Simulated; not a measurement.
# BaZn2Sb2 (I4mm): convergence with wavefunction cutoff

Aim: find how far wavefunction cutoff must go before the results for BaZn2Sb2 settle, at PBEsol. This setting moves, with any that are tied to it; all else stays.

All numbers are computed with an electronic-structure code; they aren't measurements. Logs are shortened: lines on timing, memory, paths and dates and some standing lists are left out, and cuts for length are marked.

## 1. The structure

The structure is tetragonal, space group I4mm (No. 107). Conventional cell: a = 4.699 Å, b = 4.699 Å, c = 21.065 Å, α = 90.00°, β = 90.00°, γ = 90.00°. Around Ba (site symmetry 4mm) lie 4 Sb at 3.42 Å and 4 Zn at 3.52 Å. Around Sb (site symmetry 4mm) lie 4 Zn at 2.98 Å and 4 Ba at 3.42 Å. Sb (site symmetry 4mm) is surrounded by 4 Zn at 2.71 Å. Around Zn (site symmetry 2mm) lie 4 Sb at 2.71 to 2.98 Å.

The cell comes from a database or a generator and needn't be the stable form of this composition.

## 2. With wavefunction cutoff 200 eV

File input.yaml:

```yaml
crystal:
  lattice:
    - [-2.349745, 2.349745, 10.53241]
    - [2.349745, -2.349745, 10.53241]
    - [2.349745, 2.349745, -10.53241]
  atoms:
    - { symbol: Ba, position: [0.870965, 0.870965, 0.0] }
    - { symbol: Sb, position: [0.333297, 0.333297, 0.0] }
    - { symbol: Sb, position: [0.682205, 0.682205, 0.0] }
    - { symbol: Zn, position: [0.246666, 0.746666, 0.5] }
    - { symbol: Zn, position: [0.746666, 0.246666, 0.5] }
hamiltonian:
  xc: pbesol
  pseudopotentials: { kind: paw }
kpoints:
  mp_grid: { grid: [7, 7, 7] }
scf:
  occupations: { method: methfessel_paxton, width: 0.05 }
output:
  forces: true
  stress: true
  eigenvalues: true
basis:
  ecutwfc: "200 eV"
```

Potentials or basis: built-in PAW.

Command:

```sh
$ dft run input.yaml --threads 2 --pin off --max-ram 5632MiB --backend cpu --events-out ev --progress --plain --runs-dir out
```

Wall time 6.8 s (2 threads of Arm Neoverse V2, shared host); peak memory 0.39 GiB.

Results:

| Item | Value |
| --- | --- |
| Free energy | -25207.8380 eV |
| Pressure | -2.2 GPa |
| Largest force | 0.397 eV/Å |
| Band gap on the k mesh | none (metal or under the smearing width) |

## 3. With wavefunction cutoff 250 eV

Edit input.yaml of step 2 so:

```diff
@@ -23,2 +23,2 @@
 basis:
-  ecutwfc: "200 eV"
+  ecutwfc: "250 eV"
```

Potentials or basis: built-in PAW.

Command:

```sh
$ dft run input.yaml --threads 2 --pin off --max-ram 5632MiB --backend cpu --events-out ev --progress --plain --runs-dir out
```

It took 8.2 s on 2 threads of Arm Neoverse V2, shared host; peak memory 0.43 GiB.

What came out:

```
Free energy            : -25237.3313 eV
Pressure               : -1.4 GPa
Largest force          : 0.257 eV/Å
Band gap on the k mesh : none (metal or under the smearing width)
```

## 4. With wavefunction cutoff 300 eV

Edit input.yaml of step 3 so:

```diff
@@ -23,2 +23,2 @@
 basis:
-  ecutwfc: "250 eV"
+  ecutwfc: "300 eV"
```

Command:

```sh
$ dft run input.yaml --threads 2 --pin off --max-ram 5632MiB --backend cpu --events-out ev --progress --plain --runs-dir out
```

It took 12 s on 2 threads of Arm Neoverse V2, shared host; peak memory 0.48 GiB.

Results:

| Quantity | Value |
| --- | --- |
| Free energy | -25241.5312 eV |
| Pressure | -1.6 GPa |
| Largest force | 0.287 eV/Å |
| Band gap on the k mesh | none (metal or under the smearing width) |

## 5. With wavefunction cutoff 350 eV

Edit input.yaml of step 4 so:

```diff
@@ -23,2 +23,2 @@
 basis:
-  ecutwfc: "300 eV"
+  ecutwfc: "350 eV"
```

Command:

```sh
$ dft run input.yaml --threads 2 --pin off --max-ram 5632MiB --backend cpu --events-out ev --progress --plain --runs-dir out
```

Run time: 15 s. Hardware: 2 threads of Arm Neoverse V2, shared host; peak memory 0.53 GiB.

What came out:

```
Free energy            : -25241.9262 eV
Pressure               : -1.7 GPa
Largest force          : 0.332 eV/Å
Band gap on the k mesh : none (metal or under the smearing width)
```

## 6. With wavefunction cutoff 400 eV

Edit input.yaml of step 5 so:

```diff
@@ -23,2 +23,2 @@
 basis:
-  ecutwfc: "350 eV"
+  ecutwfc: "400 eV"
```

Potentials or basis: built-in PAW.

Command:

```sh
$ dft run input.yaml --threads 2 --pin off --max-ram 5632MiB --backend cpu --events-out ev --progress --plain --runs-dir out
```

Run time: 15 s. Hardware: 2 threads of Arm Neoverse V2, shared host; peak memory 0.58 GiB.

It converged, with:

- Free energy: -25241.9452 eV
- Pressure: -1.7 GPa
- Largest force: 0.339 eV/Å
- Band gap on the k mesh: none (metal or under the smearing width)

## 7. With wavefunction cutoff 450 eV

Edit input.yaml of step 6 so:

```diff
@@ -23,2 +23,2 @@
 basis:
-  ecutwfc: "400 eV"
+  ecutwfc: "450 eV"
```

Command:

```sh
$ dft run input.yaml --threads 2 --pin off --max-ram 5632MiB --backend cpu --events-out ev --progress --plain --runs-dir out
```

Run time: 17 s. Hardware: 2 threads of Arm Neoverse V2, shared host; peak memory 0.65 GiB.

The run converged. Its results:

```
Free energy            : -25241.9504 eV
Pressure               : -1.7 GPa
Largest force          : 0.340 eV/Å
Band gap on the k mesh : none (metal or under the smearing width)
```

## 8. With wavefunction cutoff 500 eV

Edit input.yaml of step 7 so:

```diff
@@ -23,2 +23,2 @@
 basis:
-  ecutwfc: "450 eV"
+  ecutwfc: "500 eV"
```

Command:

```sh
$ dft run input.yaml --threads 2 --pin off --max-ram 5632MiB --backend cpu --events-out ev --progress --plain --runs-dir out
```

It took 22 s on 2 threads of Arm Neoverse V2, shared host; peak memory 0.7 GiB.

Results (log left out):

* Free energy: -25241.9529 eV
* Pressure: -1.7 GPa
* Largest force: 0.340 eV/Å
* Band gap on the k mesh: none (metal or under the smearing width)

## 9. With wavefunction cutoff 600 eV

Edit input.yaml of step 8 so:

```diff
@@ -23,2 +23,2 @@
 basis:
-  ecutwfc: "500 eV"
+  ecutwfc: "600 eV"
```

Potentials or basis: built-in PAW.

Command:

```sh
$ dft run input.yaml --threads 2 --pin off --max-ram 5632MiB --backend cpu --events-out ev --progress --plain --runs-dir out
```

It took 27 s on 2 threads of Arm Neoverse V2, shared host; peak memory 0.84 GiB.

The run converged. Its results:

```yaml
Free_energy: -25241.9536 eV
Pressure: -1.7 GPa
Largest_force: 0.340 eV/Å
Band_gap_on_the_k_mesh: none (metal or under the smearing width)
```

## 10. With wavefunction cutoff 800 eV

Edit input.yaml of step 9 so:

```diff
@@ -23,2 +23,2 @@
 basis:
-  ecutwfc: "600 eV"
+  ecutwfc: "800 eV"
```

Potentials or basis: built-in PAW.

Command:

```sh
$ dft run input.yaml --threads 2 --pin off --max-ram 5632MiB --backend cpu --events-out ev --progress --plain --runs-dir out
```

What it wrote:

```text
Warning: RAYON_NUM_THREADS=2 ignored (pool sized by the plan → 2); use --threads N
basis.fft_grid_basis auto: the FFT boxes are laid along the combinations [[1, 0, 1], [0, 1, 1], [0, 0, 1]] of the cell's own vectors, 4.699, 4.699 and 11.044 Å long. The dense box has 45×45×108 points. Along the cell's own vectors, as sized, it would have 108×108×108, 5.76 times as many. Of the 8 symmetry operations that the crystal satisfies within crystal.symmetry.tolerance (time reversal apart; of a slab, those that keep its plane) the dense box along the cell's own vectors carries 8, and the one as laid loses 6 of those. basis.fft_grid_basis: typed keeps the cell's own vectors: state it where this run's energies or levels are differenced outside the engine with another run's, or held beside a run that keeps those vectors.
Engine: dft, aarch64-unknown-linux-gnu
Pseudopotentials: kind: paw
Pseudopotential: Ba, paw, valence charge 10, recommended cutoff 420 eV (normal), Ba.paw
Pseudopotential: Sb, paw, valence charge 15, recommended cutoff 420 eV (normal), Sb.paw
Pseudopotential: Zn, paw, valence charge 12, recommended cutoff 420 eV (normal), Zn.paw
Functional definition: PBEsol
  exchange = pbesol_x
  correlation = pbesol_c
Crystal: 5 atoms, lattice volume = 232.610 Å³
Basis set: ecut = 800 eV, 12001 PW (Γ), FFT grids on a1+a3, a2+a3, a3, exchange–correlation on 90×90×216 points (8 copies of the dense FFT grid, shifted against one another)
Bands: 39, of which v1, the nominal top of the filled ones, is band 32 counted from 1 (31 counted from 0)
Symmetry: 8 space group operations
Space group: I4mm (ITA 107), of the structure as read, at distance tolerance 6.2e-5 Å
k-points: 40 of 343 (time reversal used)
Non-local potential: Ba, projectors of the file, l = 0: 3, l = 1: 2, l = 2: 2, l = 3: 2
Non-local potential: Sb, projectors of the file, l = 0: 2, l = 1: 2, l = 2: 2, l = 3: 2
Non-local potential: Zn, projectors of the file, l = 0: 2, l = 1: 2, l = 2: 3, l = 3: 1
PAW form: soft (Blöchl's): semilocal exchange-correlation on the pseudo side does not see the compensation charge
PAW frozen core: Ba, regenerated for the run's functional, and the local potential with it (the file was generated under x = pbe(κ = 0.804, μ = 0.2195149727645171), c = pbe(β = 0.06672455060314922))
PAW frozen core: Sb, regenerated for the run's functional, and the local potential with it (the file was generated under x = pbe(κ = 0.804, μ = 0.2195149727645171), c = pbe(β = 0.06672455060314922))
PAW frozen core: Zn, regenerated for the run's functional, and the local potential with it (the file was generated under x = pbe(κ = 0.804, μ = 0.2195149727645171), c = pbe(β = 0.06672455060314922))
PAW one-centre angular grid: Ba, 194 points (default); XC on 64 Gauss nodes
PAW one-centre angular grid: Sb, 590 points (default); XC on 64 Gauss nodes
PAW one-centre angular grid: Zn, 590 points (default); XC on 64 Gauss nodes
Initial density: superposition of atomic densities (neutral atoms: chi_scale 0, normalization atom), corrected by the library's trained network
Initial wavefunctions: pseudopotential atomic-orbital guess
Functional: x = pbesol(κ = 0.804, μ = 0.12345679012345678), c = pbesol(β = 0.046)
SCF iter   1: F=—  HF=-25242.271924 eV  |F-HF|=—  |Δ(HF+E_count)|=         —  Δρ=7.61e-3  dr2=1.93e0  ethr=1.77e-3  ⟨swp⟩=11.1  Hψ=8153  notcnv=0  defer=1
preconditioner: auto → LDOS  [metal: Δε(μ)=0.006 eV  Ē_g=9.375 eV  σ=0.050 eV  W_gap=0.09  n_scr=42 (ndim 8)  ℏωp=15.8 eV  f_vac=0.365  D(μ)=2.04/eV (n_scr^D=4)  β→1.0]
SCF iter   2: F=—  HF=-25242.071894 eV  |F-HF|=—  |Δ(HF+E_count)|=   2.00e-1  S|Δr|=    0.00e0  Δρ=7.50e-3  dr2=5.31e-1  ethr=1.77e-3  ⟨swp⟩=4.0  Hψ=3248  notcnv=0  defer=75
SCF iter   3: F=—  HF=-25241.965056 eV  |F-HF|=—  |Δ(HF+E_count)|=   1.07e-1  S|Δr|=    0.00e0  Δρ=3.58e-3  dr2=3.25e-2  ethr=8.29e-4  ⟨swp⟩=4.0  Hψ=2798  notcnv=0  defer=75
SCF iter   4: F=—  HF=-25241.957903 eV  |F-HF|=—  |Δ(HF+E_count)|=   7.15e-3  S|Δr|=    0.00e0  Δρ=2.04e-3  dr2=1.01e-2  ethr=5.07e-5  ⟨swp⟩=2.5  Hψ=2815  notcnv=0  defer=74
SCF iter   5: F=—  HF=-25241.954109 eV  |F-HF|=—  |Δ(HF+E_count)|=   3.79e-3  S|Δr|=    0.00e0  Δρ=2.61e-4  dr2=2.87e-4  ethr=1.58e-5  ⟨swp⟩=2.0  Hψ=2336  notcnv=0  defer=74
SCF iter   6: F=—  HF=-25241.954126 eV  |F-HF|=—  |Δ(HF+E_count)|=   1.72e-5  S|Δr|=    0.00e0  Δρ=9.79e-5  dr2=2.39e-5  ethr=4.48e-7  ⟨swp⟩=2.3  Hψ=2191  notcnv=0  defer=74
SCF iter   7: F=—  HF=-25241.954081 eV  |F-HF|=—  |Δ(HF+E_count)|=   4.43e-5  S|Δr|=    0.00e0  Δρ=2.36e-5  dr2=1.70e-6  ethr=3.74e-8  ⟨swp⟩=2.0  Hψ=2042  notcnv=0  defer=74
SCF iter   8: F=—  HF=-25241.954082 eV  |F-HF|=—  |Δ(HF+E_count)|=   8.62e-7  S|Δr|=    0.00e0  Δρ=6.65e-6  dr2=1.15e-7  ethr=2.66e-9  ⟨swp⟩=2.0  Hψ=2667  notcnv=0  defer=74
SCF iter   9: F=-25241.954082 eV  HF=-25241.954082 eV  |F-HF|=3.67e-9  |Δ(HF+E_count)|=   7.07e-8  S|Δr|=    0.00e0  Δρ=2.05e-6  dr2=1.06e-8  ethr=1.56e-10  ⟨swp⟩=13.4  Hψ=8813  notcnv=0
SCF 1 converged in 9 iterations: F = -25241.954082 eV  dr2 = 1.06e-8
SCF converged after 9 iterations
Stability not checked: this state was not tested for a lower state beside it, because cold or Methfessel-Paxton smearing, or corrected tetrahedra, fill the levels in a way that the test cannot read (fill_not_monotonic; see scf.lower_state_search)
Free energy (F): -25241.954082 eV
Harris-Foulkes:  -25241.954082 eV  (|F-HF|=3.67e-9)
Internal energy: -25241.953756 eV  (E = F + TS)
E sigma→0 (E₀):  -25241.954001 eV
Entropy (-TS):   -0.000327 eV (-0.065 meV/atom)
Fermi energy:    3.908859 eV
--- Per-component energies (eV) ---
  E_band       = -649.564718
  E_kinetic    = 844.165567
  E_local      = -14933.420965  (includes V_loc(G=0)·N_el)
  E_nonlocal   = 2016.591752
  E_hartree    = 6836.777670
  E_xc         = -711.338945
  E_vxc        = -431.353854  (∫ρ·V_xc dr)
  E_paw        = -17722.157420  (= ΣΔE_a)
  E_vpaw       = -1819.103547  (= ΣTr[D̂ρ^β])
  E_aug_tail   = 0.000037  (compensation charges beyond the density's cutoff)
  E_ewald      = -1574.981308
  E_core_change = 2.409857  (= ΣΔE_core)
  E_smearing   = -0.000327  (= −TS)
  E_closure    = 0.000000  (closes the sum)
  Σ components = -25241.954082   (vs F -25241.954082, Δ=0.00e0)
--- Forces (eV/Å), atoms counted from 1 ---
  atom   1  Ba    -0.00000000     0.00000000    -0.26908054
  atom   2  Sb     0.00000000    -0.00000000    -0.10110609
  atom   3  Sb    -0.00000000     0.00000000     0.34023341
  atom   4  Zn    -0.00000000     0.00000000     0.01494715
  atom   5  Zn    -0.00000000    -0.00000000     0.01494715
  max |Σ_I F_I| component: 5.89e-5 eV/Å
--- Stress (GPa, compression-positive) ---
       -1.991174       0.000000      -0.000000
        0.000000      -1.991174      -0.000000
       -0.000000      -0.000000      -1.213359
  P = ⅓ Tr σ = -1.7319 GPa (-17.319 kbar)
--- Band table (eV; the first three rows and the last of 40) ---
  k-point 0: bands = ["-24.3370", "-24.2712", "-24.2577", "-24.2534", "-24.2534", "-24.2162", "-24.1421", "-24.1252", "-24.1252", "-24.1237", "-24.1133", "-9.6838", "-9.4685", "-9.4685", "-5.9005", "-5.0382", "-3.1840", "-3.1541", "-3.1541", "-3.1197", "-2.9892", "-2.9892", "-2.9433", "-2.9125", "-2.8493", "-2.7852", "0.4678", "2.0346", "2.0346", "2.7466", "3.4131", "3.9796", "3.9796", "5.0867", "5.1152", "5.8880", "7.0115", "7.0940", "7.1251"]
  k-point 1: bands = ["-24.3337", "-24.2690", "-24.2572", "-24.2534", "-24.2525", "-24.2193", "-24.1417", "-24.1253", "-24.1253", "-24.1238", "-24.1131", "-9.6738", "-9.5294", "-9.5034", "-5.7056", "-4.9376", "-3.1835", "-3.1319", "-3.1241", "-3.0889", "-3.0345", "-2.9844", "-2.9546", "-2.9356", "-2.8357", "-2.7616", "0.4214", "0.8746", "1.5327", "2.9640", "3.2578", "3.6250", "4.4307", "5.4728", "5.9149", "6.2558", "6.7965", "6.9365", "7.1693"]
  k-point 2: bands = ["-24.3521", "-24.2568", "-24.2561", "-24.2536", "-24.2488", "-24.2092", "-24.1406", "-24.1257", "-24.1257", "-24.1240", "-24.1128", "-9.6617", "-9.5995", "-9.5815", "-5.2853", "-4.8555", "-3.1910", "-3.0886", "-3.0695", "-3.0243", "-3.0204", "-2.9890", "-2.9781", "-2.9699", "-2.9129", "-2.7021", "-0.0537", "-0.0312", "1.3289", "2.5136", "2.6011", "3.0834", "5.3464", "5.7802", "6.2163", "6.5750", "7.2391", "7.5915", "7.7768"]
  k-point 39: bands = ["-24.3331", "-24.2714", "-24.2575", "-24.2533", "-24.2530", "-24.2187", "-24.1419", "-24.1253", "-24.1252", "-24.1237", "-24.1132", "-9.6790", "-9.5276", "-9.4604", "-5.7977", "-4.9816", "-3.1760", "-3.1466", "-3.1410", "-3.1047", "-3.0112", "-2.9966", "-2.9482", "-2.9246", "-2.8119", "-2.7963", "0.4426", "1.0681", "2.1048", "3.0990", "3.2494", "3.7609", "3.9023", "5.3797", "5.8561", "6.3032", "6.6020", "6.6753", "7.0593"]
```

Wall time 44 s (2 threads of Arm Neoverse V2, shared host); peak memory 1.2 GiB.

What came out:

```yaml
Free_energy: -25241.9541 eV
Pressure: -1.7 GPa
Largest_force: 0.340 eV/Å
Band_gap_on_the_k_mesh: none (metal or under the smearing width)
```

## 11. The series at a glance

```tsv
wavefunction cutoff	energy less the tightest run, at zero smearing (meV/atom)	pressure (GPa)	largest force (eV/Å)	SCF cycles	CPU time (s)	peak memory (GiB)
200 eV	6823.21	-2.19	0.397	9	13	0.39
250 eV	924.57	-1.40	0.257	8	16	0.43
300 eV	84.57	-1.63	0.287	9	24	0.48
350 eV	5.58	-1.72	0.332	9	29	0.53
400 eV	1.77	-1.73	0.339	9	29	0.58
450 eV	0.74	-1.73	0.340	9	34	0.65
500 eV	0.23	-1.73	0.340	9	43	0.7
600 eV	0.10	-1.73	0.340	8	54	0.84
800 eV	0.00	-1.73	0.340	9	87	1.2
```

Against the tightest run, the energy stays within 1 meV/atom from 450 eV on; the pressure stays within 0.1 GPa from 350 eV on; the largest force stays within 0.005 eV/Å from 400 eV on. The tightest run that finished is the yardstick and may itself not be fully converged.

Caveats: the PAW data sets come from PBE, with cores solved anew for the run's functional, which leaves a small shift of forces and pressure.
